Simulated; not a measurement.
**SiC with Sc replacing Si — gradients around a point defect**

Defect: Sc replacing Si, cell charge -1, 54 atoms; a supercell of SiC (zinc blende type, F-43m) built from a COD entry, with the ions relaxed around the defect (PBE).

Space group F-43m (No. 216); a = 13.0740 Å.

| site | Wyckoff | site symmetry | x | y | z |
| --- | --- | --- | --- | --- | --- |
| Sc | 4a | -43m | 0.0000 | 0.0000 | 0.0000 |
| Si2 | 48h | ..m | 0.1672 | 0.9986 | 0.1672 |
| Si5 | 16e | .3m | 0.3330 | 0.8330 | 0.1670 |
| Si9 | 16e | .3m | 0.6666 | 0.6666 | 0.3334 |
| Si15 | 24f | 2.mm | 0.5000 | 0.6670 | 0.5000 |
| C28 | 16e | .3m | 0.0917 | 0.9083 | 0.0917 |
| C29 | 24g | 2.mm | 0.2500 | 0.9172 | 0.2500 |
| C33 | 48h | ..m | 0.5834 | 0.7501 | 0.4166 |
| C41 | 16e | .3m | 0.4167 | 0.5833 | 0.4167 |
| C54 | 4c | -43m | 0.7500 | 0.2500 | 0.7500 |

One atom of each set is listed; the run and its k-mesh use a cell of 54 atoms with edges of 9.24, 9.24, 9.24 Å.

All values are calculated (DFT, PBE, plane waves and PAW, scalar-relativistic, 420 eV cutoff, Γ-centred 3×3×3 k-points, Fermi–Dirac smearing 0.01 eV, cell charge -1), not measured.

V_zz is the principal component of the electric field gradient with the largest magnitude, η = (V_xx − V_yy)/V_zz and C_Q = eQV_zz/h.

Moments used: Q(45Sc) = -220.0 mb. A dash for C_Q marks nuclei without such a moment.

Q: What gradients do the nuclei at and around the defect feel?

A: The run is not spin-polarised.

| site | atoms alike | distance (Å) | to the next image (Å) | V_zz (10²¹ V/m²) | η | C_Q (MHz) |
| --- | --- | --- | --- | --- | --- | --- |
| Sc | 1 | 0.00 | 9.24 | 0.00 | – | 0 |
| C28 | 4 | 2.08 | 7.64 | -2.29 | 0.00 | – |
| Si2 | 12 | 3.09 | 6.15 | 1.32 | 0.73 | – |
| C33 | 12 | 3.61 | 6.45 | 0.031 | 0.54 | – |
| Si15 | 6 | 4.35 | 6.89 | -0.20 | 0.74 | – |
| C29 | 6 | 4.75 | 4.75 | -0.67 | 0.14 | – |
| Si5 | 4 | 5.34 | 5.34 | 0.28 | 0.00 | – |
| C54 | 1 | 5.66 | 5.66 | 0.00 | – | – |

The nearest sites are listed, then the nearest (where missing) and the farthest of each element: 8 of 10 sites, with |V_zz| up to 0.10 on the others.

In the pure host every site is cubic and has no gradient, so all of these come from the defect and its images; values under about 0.05 can also be noise of the relaxation.

The impurity has 4 C at 2.08 Å.

The defect repeats with the cell of 54 atoms, so it feels its images. C29, Si5 and C54 lie about as near to a second image as to the first, so V_zz and η there (zeros too) aren't those beside a lone defect. The relaxation keeps the site symmetry -43m of the start, so the impurity can't leave its site; a start off the site could end lower. A uniform background compensates the cell's charge. The cell keeps the host's lattice, and with the defect in it the PBE pressure is 6 GPa (in a charged cell this depends on the convention for the mean potential).

The relaxation (5 steps) took 3.4 min of wall time (3.4 min of CPU time) and 1.2 GiB at its peak, on 1 thread of Intel Xeon Platinum 8488C (Sapphire Rapids) (x86_64; 64 cores open to the job, memory cap 3.0 GiB, no GPU), a shared host with a load of 0.7 a core.
